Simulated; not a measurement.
Ag: the effect of target pressure

Crystal: Ag.

```
Ag
1.0
     1.47305    0.85046    7.20465
    -1.47305    0.85046    7.20465
     0.00000   -1.70093    7.20465
Ag
3
Direct
  0.22228 0.22228 0.22228
  0.77772 0.77772 0.77772
  0.00000 0.00000 0.00000
```

This isn't the form of Ag at room conditions, which is fcc.

Alike in all runs:

```yaml
Program: an electronic-structure code
Task: relaxation of cell and atoms
Functional: PBEsol
Potentials_or_basis: built-in PAW
Cutoff: "420 eV (not typed: the program's choice for these potentials)"
k_mesh: 10 × 10 × 10
Occupations: fermi-dirac, width 0.05 eV
Spin: no spin polarisation
```

Each run relaxes the cell or the atoms first.

Q: One run gave: relaxed volume 16.71 Å³/atom. Which target pressure did it use?
A. 10 GPa
B. 20 GPa
C. 0 GPa
D. 2 GPa
E. 5 GPa

A: C.

```tsv
target pressure	relaxed volume (Å³/atom)
0 GPa	16.71
2 GPa	16.44
5 GPa	16.08
10 GPa	15.58
20 GPa	14.80
30 GPa	14.20
```

Caveats: the plane-wave basis is chosen anew once the cell has moved, so the energies of steps on either side of that aren't comparable; the PAW data sets come from PBE, with cores solved anew for the run's functional, which leaves a small shift of forces and pressure; the volume moved by over 15 % (some runs).

Timing: 6 timed runs behind this (PBEsol cell relaxation; inputs of 3 atoms) needed 21 to 33 s of wall time each (median 30 s), on 2 threads of Arm Neoverse V2. Launch command: `dft run input.yaml --threads 2 --pin off --max-ram 5632MiB --backend cpu --events-out ev --progress --plain --runs-dir out`. The hosts were shared, and the program was a development build.
